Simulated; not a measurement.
Crystal: PtSeS.

```
CELL_PARAMETERS angstrom
3.68248 0.00000 0.00000
-1.84124 3.18912 0.00000
0.00000 0.00000 5.42638
ATOMIC_POSITIONS crystal
Pt 0.33333 0.66667 0.00807
Se 0.00000 0.00000 0.76167
S 0.66667 0.33333 0.23026
```

The cell comes from a database or a generator and needn't be the stable form of this composition.

Base run:

```yaml
Program: an electronic-structure code
Functional: LDA
Potentials_or_basis: all-electron LAPW, scalar-relativistic
Cutoff: 288 eV (chosen from the basis error)
Basis_error_allowed: 0.002 eV/atom
k_mesh: 8 × 8 × 5
Occupations: fermi-dirac, width 0.05 eV
Spin: no spin polarisation
```

Its results: band gap on the k mesh 0.47 eV, indirect (least direct gap 0.75 eV); pressure -7.4 GPa; largest force 0.651 eV/Å.

Question: The run is repeated on the same cell with these changes: functional from LDA to PBEsol. What comes out?

Answer: Band gap on the k mesh 0.50 eV, indirect (least direct gap 0.79 eV); pressure -5.0 GPa; largest force 0.504 eV/Å.

PBEsol binds less tightly than LDA, so the same cell stands under more pressure.

Caveats: spin-orbit coupling is left out, which moves the levels of the heavy elements; the mesh misses the band edges, which the band path finds closer together; this functional lacks dispersion, which binds the layers, so the pressure and a relaxed spacing across them are unreliable (some runs).

Wall times with 3 atoms in the input: LDA band structure, 28 s; PBEsol band structure, 33 s. They ran on 2 threads of Intel Xeon Platinum 8375C (Ice Lake). Launch command: `dft run input.yaml --threads 2 --pin off --max-ram 6144MiB --backend cpu --events-out ev --progress --plain --runs-dir out`. The times give a sense of scale, and aren't a controlled comparison. The hosts were shared with other jobs. The program was a development build.
